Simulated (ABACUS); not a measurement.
# Sr2HN (R-3m) in ABACUS: reference runs, part 2 of 2

ABACUS 3.10.1. Earlier steps stand in the parts before.

## 3. Single point, PBE (atoms moved at random, drawn with an rms of 0.05 Å)

Input file INPUT:

```
INPUT_PARAMETERS
suffix              Sr2HN
calculation         scf
basis_type          pw
pseudo_dir          ./
symmetry            1
dft_functional      pbe
ecutwfc             84
pseudo_rcut         10
nspin               1
nbands              17
ks_solver           dav
smearing_method     fd
smearing_sigma      0.00367493
scf_thr             1e-08
scf_nmax            100
mixing_type         broyden
mixing_beta         0.7
cal_force           1
cal_stress          1
kpar                4
```

Input file STRU:

```
ATOMIC_SPECIES
Sr 87.6200 Sr.upf
N 14.0070 N.upf
H 1.0080 H.upf

LATTICE_CONSTANT
1.8897261246

LATTICE_VECTORS
1.9067488437 1.1008619582 6.3022610000
-1.9067488437 1.1008619582 6.3022610000
0.0000000000 -2.2017239164 6.3022610000

ATOMIC_POSITIONS
Direct

Sr
0.0
2
0.2334450000 0.2254770000 0.2525520000 1 1 1
0.7605960000 0.7596420000 0.7615220000 1 1 1

N
0.0
1
0.4962280000 0.4946510000 0.5146210000 1 1 1

H
0.0
1
-0.0125400000 0.0091680000 -0.0046480000 1 1 1
```

Input file KPT:

```
K_POINTS
0
Gamma
8 8 8 0 0 0
```

Potentials or basis: PseudoDojo NC SR 0.4.1 PBE standard, plane waves.

Command:

```bash
OMP_NUM_THREADS=1 mpirun -np 4 abacus > log
```

running log:

```text
ABACUS v3.10.1

               Atomic-orbital Based Ab-initio Computation at UStc

 ------------------------------------------------------------------------------------

 READING GENERAL INFORMATION
                           global_out_dir = OUT.Sr2HN/
                           global_in_card = INPUT
                               pseudo_dir = ./
                              orbital_dir =
                                    DSIZE = 4
                                    GSIZE = 1

 READING UNITCELL INFORMATION
                                    ntype = 3
                  lattice constant (Bohr) = 1.88973
              lattice constant (Angstrom) = 1

 READING ATOM TYPE 1
                               atom label = Sr
                      L=0, number of zeta = 1
                      L=1, number of zeta = 1
                      L=2, number of zeta = 1
             number of atom for this type = 2

 READING ATOM TYPE 2
                               atom label = N
                      L=0, number of zeta = 1
                      L=1, number of zeta = 1
                      L=2, number of zeta = 1
             number of atom for this type = 1

 READING ATOM TYPE 3
                               atom label = H
                      L=0, number of zeta = 1
                      L=1, number of zeta = 1
                      L=2, number of zeta = 1
             number of atom for this type = 1

                        TOTAL ATOM NUMBER = 4
DIRECT COORDINATES
    atom                   x                   y                   z     mag                  vx                  vy                  vz
taud_Sr1            0.2334450000        0.2254770000        0.2525520000  0.0000        0.0000000000        0.0000000000        0.0000000000
taud_Sr2            0.7605960000        0.7596420000        0.7615220000  0.0000        0.0000000000        0.0000000000        0.0000000000
taud_N1            0.4962280000        0.4946510000        0.5146210000  0.0000        0.0000000000        0.0000000000        0.0000000000
[... 248 lines left out ...]
 -------------------------------------------
 SELF-CONSISTENT
 -------------------------------------------

                                 init_chg = atomic

 PW ALGORITHM --------------- ION=   1  ELEC=   1--------------------------------

 Density error is 1.50568809269
                          Error Threshold = 0.01
----------------------------------------------------------
     Energy           Rydberg                 eV
----------------------------------------------------------
 E_KohnSham     -158.4018459475      -2155.1676786047
 E_Harris       -153.8421233541      -2093.1294700343
 E_Fermi        0.4561387264         6.2060857582
----------------------------------------------------------
[... 123 lines left out ...]
 Density error is 5.35315038041e-10
                          Error Threshold = 5.33050955694e-11
----------------------------------------------------------
     Energy           Rydberg                 eV
----------------------------------------------------------
 E_KohnSham     -159.0296156671      -2163.7089238223
 E_KS(sigma->0) -159.0296156670      -2163.7089238211
 E_Harris       -159.0295283820      -2163.7077362485
 E_band         -12.6254447920       -171.7779889555
 E_one_elec     -43.8348239698       -596.4033768161
 E_Hartree      31.8758031187        433.6925507400
 E_xc           -40.4230554395       -549.9838845474
 E_Ewald        -106.6475393763      -1451.0142131965
 E_entropy(-TS) -0.0000000002        -0.0000000023
 E_descf        0.0000000000         0.0000000000
 E_exx          0.0000000000         0.0000000000
 E_Fermi        0.5885902026         8.0081805430
----------------------------------------------------------

 charge density convergence is achieved
 final etot is -2163.7089238 eV
 EFERMI = 8.008180543 eV

 STATE ENERGY(eV) AND OCCUPATIONS    NSPIN == 1
 1/65 kpoint (Cartesian) = 0.0000 0.0000 0.0000 (6995 pws)
       1       -26.8921     0.00390625
       2       -26.5625     0.00390625
       3       -9.47994     0.00390625
       4       -8.73317     0.00390625
       5       -8.71281     0.00390625
       6       -8.53614     0.00390625
[... 9 lines left out ...]
      16        11.7045    3.05898e-35
[... 82 lines left out ...]
       4       -8.81185     0.00781250
       5       -8.75015     0.00781250
       6       -8.54181     0.00781250
[... 9 lines left out ...]
      16        11.8161    6.57268e-36
      17        11.8363    4.38633e-36

[... levels at 59 further k points ...]

------------------------------------------------------------------------------------------
 TOTAL-FORCE (eV/Angstrom)
------------------------------------------------------------------------------------------
                       Sr1        -0.0413606523         0.0734230479         0.2912111256
                       Sr2         0.0096372310        -0.0823498278         0.0249130677
                        N1        -0.0024332007         0.0440947103        -0.4485015483
                        H1         0.0341566220        -0.0351679305         0.1323773550
------------------------------------------------------------------------------------------

----------------------------------------------------------------
 TOTAL-STRESS (KBAR)
----------------------------------------------------------------
         4.9267333495        -0.1471487163        -1.1891144975
        -0.1471487163         5.1468659625         3.4309192444
        -1.1891144975         3.4309192444         9.0299319893
----------------------------------------------------------------
 TOTAL-PRESSURE: 6.367844 KBAR

 --------------------------------------------
 !FINAL_ETOT_IS -2163.7089238222688437 eV
 --------------------------------------------
```

stdout:

```text
ABACUS v3.10.1

               Atomic-orbital Based Ab-initio Computation at UStc

%%%%%%%%%%%%%%%%%%%%%%%%%%%%%%%%%%%%%%%%%%%%%%%%%%%%%%%%%%%%%%%%%%%%%%%%%%%%%%%%%%%%%%%%%%%%%%%%%%%%%%%%%
[... 39 lines left out ...]
----------------------------------------------------------------
 TOTAL-STRESS (KBAR)
----------------------------------------------------------------
         4.9267333495        -0.1471487163        -1.1891144975
        -0.1471487163         5.1468659625         3.4309192444
        -1.1891144975         3.4309192444         9.0299319893
----------------------------------------------------------------
 TOTAL-PRESSURE: 6.367844 KBAR
```

Run time: 7.2 min. Hardware: 4 MPI ranks of AMD EPYC 7R43 (Zen 3), shared host; peak memory 1.2 GiB.

Results:

```yaml
Free_energy: -2163.7089 eV
Pressure: 0.6 GPa
Largest_force: 0.451 eV/Å
Band_gap_on_the_k_mesh: 1.82 eV, indirect (least direct gap 1.82 eV)
```

Forces in eV/Å, atoms in the order of the input:
```
Sr  -0.041  0.073  0.291
Sr   0.010 -0.082  0.025
N   -0.002  0.044 -0.449
H    0.034 -0.035  0.132
```

Stress tensor (GPa, compression positive):
```
 0.49 -0.01 -0.12
-0.01  0.51  0.34
-0.12  0.34  0.90
```

A k mesh can miss the band edges.
